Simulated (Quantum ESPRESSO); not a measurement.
BaO: equation of state with LDA

Crystal: BaO.

```
CELL_PARAMETERS angstrom
0.00000 2.75000 2.75000
2.75000 0.00000 2.75000
2.75000 2.75000 0.00000
ATOMIC_POSITIONS crystal
Ba 0.00000 0.00000 0.00000
O 0.50000 0.50000 0.50000
```

```yaml
Program: Quantum ESPRESSO 7.5
Task: equation of state
Functional: LDA
Potentials_or_basis: GBRV 1.5 LDA
Cutoff: 612 eV
Density_cutoff: 4898 eV
k_mesh: 8 × 8 × 8
Occupations: fermi-dirac, width 0.05 eV
Spin: no spin polarisation
```

```
Equilibrium volume                      : 20.35 Å³/atom
Bulk modulus                            : 86 GPa
Pressure derivative of the bulk modulus : 4.5
```

Energy against volume, from the lowest point:
```
volume (Å³/atom)  energy (meV/atom)
          19.549               9.09
          19.965               2.02
          20.381               0.00
          20.797               2.50
          21.213               9.02
          21.629              19.16
          22.045              32.49
```

All runs of the series together: 61 s on 2 threads of Arm Neoverse V2, on a shared host.

The run has no spin-orbit coupling, so splittings on Ba are missing. Zero-point motion and thermal expansion aren't in these numbers.
